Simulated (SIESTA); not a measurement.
Fe:

```xyz
2
Lattice="2.4154 0.0000 0.0000 1.2013 2.3587 0.0000 0.0073 -0.0002 4.2731" Properties=species:S:1:pos:R:3 pbc="T T T"
Fe    0.6084    0.5412    1.0683
Fe    3.0155    1.8173    3.2048
```

This isn't the form of Fe at room conditions, which is bcc.

Alike in all runs: program SIESTA 5.4.2; functional PBEsol; potentials or basis PseudoDojo 0.4 standard (PBEsol files); basis DZP (energy shift 0.003 Ry; two zetas on semicore shells); grid cutoff 800 Ry; energy shift 0.003 Ry; k mesh 12 × 11 × 6; occupations fermi-dirac, width 0.05 eV.

The same cell was started in several ways:

```tsv
start	free energy over the lowest (meV/atom)	net moment (μB)	site or absolute moments (μB)	gap
collinear spin, fm_larger start of up to 4.5 μB	0.0	5.16	Fe +2.58	none (metal or under the smearing width)
collinear spin, antiferromagnetic start of up to 3 μB	101.3	0.00	Fe +2.38, -2.38	none (metal or under the smearing width)
collinear spin, zero start	312.6	0.00	-	none (metal or under the smearing width)
collinear spin, ferromagnetic start of up to 3 μB	0.0	5.16	Fe +2.58	none (metal or under the smearing width)
```

The spin-polarised runs without a constraint all converged, yet they end up to 313 meV/atom apart: a converged run can sit in a state that isn't the lowest. A still lower state may exist.

Caveats: the basis of atomic orbitals isn't converged, which shifts pressures, moduli and gaps.

Run times: 4 timed runs behind this (PBEsol single point; inputs of 2 atoms) took 85 s to 1.9 min of wall time each, on one thread of Intel Xeon Platinum 8488C (Sapphire Rapids). Launch command of the longest: `siesta < Fe.fdf > Fe.out 2>&1`. The hosts were shared with other jobs.
